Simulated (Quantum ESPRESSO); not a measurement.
## YSb under changes of volume

One of the cells (29.647 Å³/atom); the others are scaled copies at fixed shape and fractional positions:

```
CELL_PARAMETERS angstrom
0.00000 3.09500 3.09500
3.09500 0.00000 3.09500
3.09500 3.09500 0.00000
ATOMIC_POSITIONS crystal
Sb 0.00000 0.00000 0.00000
Y 0.50000 0.50000 0.50000
```

* Program: Quantum ESPRESSO 7.5
* Functional: LDA
* Potentials or basis: GBRV 1.5 LDA
* Cutoff: 612 eV
* Density cutoff: 4898 eV
* k mesh: 8 × 8 × 8
* Occupations: fermi-dirac, width 0.05 eV
* Spin: no spin polarisation

| volume (Å³/atom) | energy over the lowest point (meV/atom) | pressure (GPa) |
| --- | --- | --- |
| 27.868 | 0.00 | -0.2 |
| 28.461 | 2.83 | -1.6 |
| 29.054 | 10.60 | -2.9 |
| 29.647 | 22.89 | -4.0 |
| 30.240 | 39.20 | -5.1 |
| 30.833 | 59.02 | -6.0 |
| 31.426 | ? | ? |

What does the run at 31.426 Å³/atom give?

Energy over the lowest point 82.13 meV/atom; pressure -6.8 GPa.

Worked out: A Birch-Murnaghan fit of order 3 (a polynomial in V^(-2/3)) to the other rows has its minimum at 27.86 Å³/atom, just outside them, with B0 = V·E''(V) = 71 GPa and B' = 4.3. It gives 82.06 meV/atom at 31.426 Å³/atom, against the run's 82.13, and -dE/dV = -6.6 GPa, against -6.8.

Energies are extrapolated to zero smearing.

Time and hardware: 7 timed runs behind this (LDA single point; inputs of 2 atoms) took 14 to 16 s of wall time each (median 14 s), on 2 MPI ranks of Arm Neoverse V2. Launch command: `OMP_NUM_THREADS=1 mpirun -n 2 pw.x -nk 2 -in pw.in > pw.out`. The hosts were shared with other jobs, which can slow a run.
